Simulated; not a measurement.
## Where the states of BiF₃ lie

```cif
data_structure
_symmetry_space_group_name_H-M 'Fm-3m'
_symmetry_Int_Tables_number 225
_cell_length_a 5.7853
_cell_length_b 5.7853
_cell_length_c 5.7853
_cell_angle_alpha 90.000
_cell_angle_beta 90.000
_cell_angle_gamma 90.000
_cell_volume 193.63
loop_
_atom_site_label
_atom_site_type_symbol
_atom_site_symmetry_multiplicity
_atom_site_Wyckoff_symbol
_atom_site_fract_x
_atom_site_fract_y
_atom_site_fract_z
_atom_site_occupancy
Bi1 Bi 4 a 0.00000 0.00000 0.00000 1
F1 F 4 b 0.50000 0.00000 0.00000 1
F2 F 8 c 0.25000 0.75000 0.75000 1
```

The runs use the primitive cell with vectors (0.000, 2.893, 2.893), (2.893, 0.000, 2.893), (2.893, 2.893, 0.000) Å, to which the k mesh refers.

The cell comes from COD entry 7202529, which wasn't checked; take it as a given geometry.

Spin–orbit coupling is left out, though it moves levels of the heavy atoms by tenths of an eV or more.

The calculation used DFT, LDA, all-electron LAPW, scalar-relativistic.

The runs use a Γ-centred 8×8×8 k mesh, Fermi–Dirac smearing of 0.01 eV, basis error target 0.5 meV/atom, no spin polarisation.

States per eV and cell, averaged over 0.4 eV, from -5.1 to 3.9 eV, with energies (bin centres) from the valence-band top; empty bins are left out. The partial columns, the largest 4 alone, are projections on Löwdin-orthogonalised atomic shells (those that the program's projection atoms carry: the occupied ones and, for some elements, an empty d or f shell; other empty shells have no column), summed over atoms of an element. Weights on diffuse s and p shells depend on that basis and aren't pure angular character.

```
E (eV)  total  F 2p  Bi 6p  Bi 6s  F 2s
  -5.0   0.85  0.66   0.18   0.00  0.00
  -4.6   2.87  2.28   0.55   0.00  0.02
  -4.2   4.58  3.76   0.73   0.01  0.06
  -3.8   3.80  3.19   0.50   0.01  0.07
  -3.4   2.04  1.81   0.18   0.01  0.02
  -3.0   3.28  3.12   0.10   0.01  0.01
  -2.6   4.55  4.43   0.06   0.01  0.01
  -2.2   3.73  3.65   0.02   0.02  0.00
  -1.8   2.67  2.23   0.02   0.38  0.01
  -1.4   1.65  1.36   0.01   0.27  0.00
  -1.0   0.94  0.84   0.07   0.02  0.01
  -0.6   7.00  6.65   0.21   0.06  0.03
  -0.2   7.03  6.84   0.04   0.09  0.01
   3.8   0.08  0.01   0.06   0.00  0.01
```

Task: Which of the resolved shells contributes most in the top eV of the valence band?

Result: F 2p, with 96 % of all states there; Bi 6p follows with 2 %.

Time and hardware: the run behind this (4 atoms in its input) took 46 s of wall time on one thread of Arm Neoverse V1, with a peak memory of 0.4 GiB. Launch command: `dft run input.yaml --threads 1 --pin off --max-ram 4096MiB --backend cpu --events-out ev --progress --plain --runs-dir out`. The host was shared with other jobs. The program was a development build.
